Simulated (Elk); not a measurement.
CdS: strain and displacement

```yaml
crystal:
  lattice:
    - [0.00000, 2.75324, 2.75324]
    - [2.75324, 0.00000, 2.75324]
    - [2.75324, 2.75324, 0.00000]
  atoms:
    - { symbol: Cd, position: [0.00000, 0.00000, 0.00000] }
    - { symbol: S, position: [0.50000, 0.50000, 0.50000] }
```

Atoms are numbered in the order listed.

The conventional cell has a = 5.506 Å, b = 5.506 Å, c = 5.506 Å, α = 90.00°, β = 90.00°, γ = 90.00°. Cd (atom 1) is surrounded by 6 S at 2.75 Å. S (atom 2) is surrounded by 6 Cd at 2.75 Å.

Structure from Materials Project entry mp-370 (possibly hypothetical), not relaxed further.

The calculation used Elk 11.2.3 with local patches, DFT, PBE, all-electron APW+lo, Dirac cores, scalar-relativistic bands.

Settings: a Γ-centred 8×8×8 k mesh, Fermi–Dirac smearing of 0.0136 eV, R·Kmax = 8 on the mean sphere radius, lmax = 10, no spin polarisation; local orbitals for empty d or f shells were added to the species files; no run of a second program bears this one out, and levels, gaps and moments can depend on Elk's basis and start.

Semilocal functionals give too small gaps.

x, y and z are the Cartesian axes of the cell as listed; fractional coordinates follow a strain, and an engineering shear is twice the off-diagonal strain component.

Vzz stands for the principal value of largest size of the field-gradient tensor, whatever its axis.

No spin–orbit coupling: at heavy atoms the gradients can be off by tens of per cent for that reason.

(1) One change gave: Vzz in 10²¹ V/m²: Cd1 0 → 1.03 (η = 0.00), S2 0 → -1.72 (η = 0.00). Which change was it?
A. equal xy, yz and zx engineering shear strains of +2 %
B. equal xy, yz and zx engineering shear strains of -3 %
C. equal xy, yz and zx engineering shear strains of +3 %
D. equal xy, yz and zx engineering shear strains of -2 %
E. equal xy, yz and zx engineering shear strains of -1 %

## Answers

(1) B. For equal xy, yz and zx engineering shear strains of -1 %: Vzz in 10²¹ V/m²: Cd1 0 → 0.35 (η = 0.00), S2 0 → -0.59 (η = 0.00). For equal xy, yz and zx engineering shear strains of +2 %: Vzz in 10²¹ V/m²: Cd1 0 → -0.67 (η = 0.00), S2 0 → 1.19 (η = 0.00). For equal xy, yz and zx engineering shear strains of -2 %: Vzz in 10²¹ V/m²: Cd1 0 → 0.69 (η = 0.00), S2 0 → -1.16 (η = 0.00). For equal xy, yz and zx engineering shear strains of +3 %: Vzz in 10²¹ V/m²: Cd1 0 → -1.00 (η = 0.00), S2 0 → 1.80 (η = 0.00).

Run times: 6 timed runs behind this (inputs of 2 atoms) took 55 to 62 s of wall time each (median 57 s), on one thread of Arm Neoverse N1. Launch command: `OMP_NUM_THREADS=1 elk`. The hosts were shared with other jobs.
